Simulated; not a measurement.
**NbW: the effect of functional**

NbW:

```
CELL_PARAMETERS angstrom
1.60657 -2.25837 0.00000
1.60657 2.25837 0.00000
0.00000 0.00000 4.56763
ATOMIC_POSITIONS crystal
W 0.50000 0.50000 0.50000
Nb 0.00000 0.00000 0.00000
```

The cell comes from a database or a generator and needn't be the stable form of this composition.

The cell isn't the ideal one: volume scaled by 0.98.

Alike in all runs:

| Property | Result |
| --- | --- |
| Program | unnamed code |
| Task | single point |
| Potentials or basis | built-in PAW |
| k mesh | 10 × 10 × 6 |
| Occupations | fermi-dirac, width 0.05 eV |
| Spin | no spin polarisation |

| functional | cutoff | pressure (GPa) |
| --- | --- | --- |
| LDA | 420 eV (not typed: the program's choice for these potentials) | ? |
| PBEsol | 420 eV (not typed: the program's choice for these potentials) | -2.1 |
| r2SCAN | 500 eV (not typed: the program's choice for these potentials) | 2.8 |

What does the run with functional LDA give?

Pressure -6.9 GPa.

Caveats: the PAW data sets come from PBE, with cores solved anew for the run's functional, which leaves a small shift of forces and pressure.

Wall-clock times with 2 atoms in the input: PBEsol single point, 3.7 s; LDA single point, 4 s; r2SCAN single point, 5.8 s. They ran on one thread of Intel Xeon at 2.3 GHz. Each time covers all that its run computed. The hosts were shared, so the times are rough. The program was a development build.
